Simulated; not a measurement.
## Hf2Cu: density of states with LDA

Crystal: Hf2Cu.

```xyz
3
Lattice="6.0009 0.0000 0.0000 4.3268 4.1580 0.0000 -5.1638 -2.0790 2.2412" Properties=species:S:1:pos:R:3 pbc="T T T"
Hf    6.8163    2.7443    0.0000
Hf    3.5114    1.4137    0.0000
Cu    0.0000    0.0000    0.0000
```

The cell isn't the ideal one: the cell as VASP's run set it.

```
Program             : unnamed code
Task                : density of states
Functional          : LDA
Potentials or basis : all-electron LAPW, relativistic spinors
Cutoff              : 227 eV (chosen from the basis error)
Basis error allowed : 0.002 eV/atom
k mesh              : 9 × 9 × 9
Occupations         : methfessel-paxton, width 0.1 eV
Spin                : spin-orbit coupling, no magnetisation
```

```json
{"Pressure": "-7.6 GPa", "Largest force": "0.697 eV/Å", "Band gap on the k mesh": "none (metal or under the smearing width)"}
```

Forces in eV/Å, atoms in the order of the input:
```
Hf  -0.647 -0.260  0.000
Hf   0.647  0.260  0.000
Cu   0.000  0.000  0.000
```

Stress tensor (GPa, compression positive):
```
-7.33  0.15  0.00
 0.15 -7.65  0.00
 0.00  0.00 -7.71
```

Levels at points of the mesh, in eV from the Fermi level:
```
           k point  band 88  band 89  band 90  band 91  band 92  band 93
(0.00, 0.00, 0.00)    -1.91    -1.07    -1.07     0.68     0.68     1.96
```

States per cell in windows of 1 eV (zero at the Fermi level; states under -8 eV left out):
| from (eV) | total |
| --- | --- |
| -8.0 | 0.13 |
| -7.0 | 0.36 |
| -6.0 | 0.62 |
| -5.0 | 2.19 |
| -4.0 | 8.47 |
| -3.0 | 2.21 |
| -2.0 | 3.03 |
| -1.0 | 2.09 |
| 0.0 | 2.59 |
| 1.0 | 3.63 |
| 2.0 | 2.03 |
| 3.0 | 1.39 |
| 4.0 | 2.15 |

It took 6.2 min on 2 threads of Arm Neoverse V1 (shared host), peak memory 1.4 GiB.

Caveat: the k mesh is thin for a metal, which can move the energy by tens of meV per atom; the density of states is complete only up to the lowest level of the last band computed.
